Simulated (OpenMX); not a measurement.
**GaP under changes of volume**

One of the cells (20.236 Å³/atom); the others are scaled copies at fixed shape and fractional positions:

```
Ga P
1.0
     3.84172    0.00000    0.00000
    -1.92086    3.32703    0.00000
     0.00000    0.00000    6.33293
Ga P
2 2
Direct
  0.33333 0.66667 0.00005
  0.66667 0.33333 0.50005
  0.33333 0.66667 0.37395
  0.66667 0.33333 0.87395
```

Measurements of this composition are mostly on another form, of space group No. 216.

| Property | Result |
| --- | --- |
| Program | OpenMX 3.8.5 |
| Functional | LDA |
| Potentials or basis | OpenMX 2013 LDA set, Ga7.0-s3p2d2, P7.0-s2p2d1f1, fixed grid of 45 × 45 × 84 points |
| k mesh | 9 × 9 × 5 |
| Occupations | fermi-dirac, width 0.05 eV |
| Spin | no spin polarisation |

```tsv
volume (Å³/atom)	energy over the lowest point (meV/atom)	gap on the mesh (eV)	largest force (eV/Å)
19.022	11.16	1.41	0.008
19.427	3.11	1.35	0.005
19.831	0.00	1.30	0.025
20.236	?	?	?
20.641	6.98	1.19	0.032
21.046	16.09	1.13	0.048
21.450	28.48	1.08	0.046
```

**Question.** What does the run at 20.236 Å³/atom give?

**Answer.** Energy over the lowest point 1.40 meV/atom; gap on the mesh 1.24 eV; largest force 0.025 eV/Å.

Worked out: A Birch-Murnaghan fit of order 3 (a polynomial in V^(-2/3)) to the other rows has its minimum at 19.90 Å³/atom with B0 = V·E''(V) = 86 GPa and B' = 4.3 at fixed shape and positions, which overstates the stiffness. It gives 1.47 meV/atom at 20.236 Å³/atom, against the run's 1.40. A straight line through the other rows of the gap, of slope -2.75 eV per unit of ln V (its deformation potential), gives 1.24 eV, against the run's 1.24.

Energies are extrapolated to zero smearing.

Caveats: the basis has few d functions beyond the semicore shells, which can make volumes several per cent too large; an odd mesh through Γ misses points on the zone boundary, where band edges often lie; the basis of atomic orbitals isn't converged, which shifts pressures, moduli and gaps. Spin-orbit coupling on Ga is left out.

Time and hardware: 7 timed runs behind this (LDA single point; inputs of 4 atoms) took 3.3 to 3.9 min of wall time each (median 3.7 min), on one thread of Intel Xeon 6975P-C (Granite Rapids). Launch command: `openmx GaP.dat -nt 1 > GaP.std`. The hosts were shared with other jobs, which can slow a run.
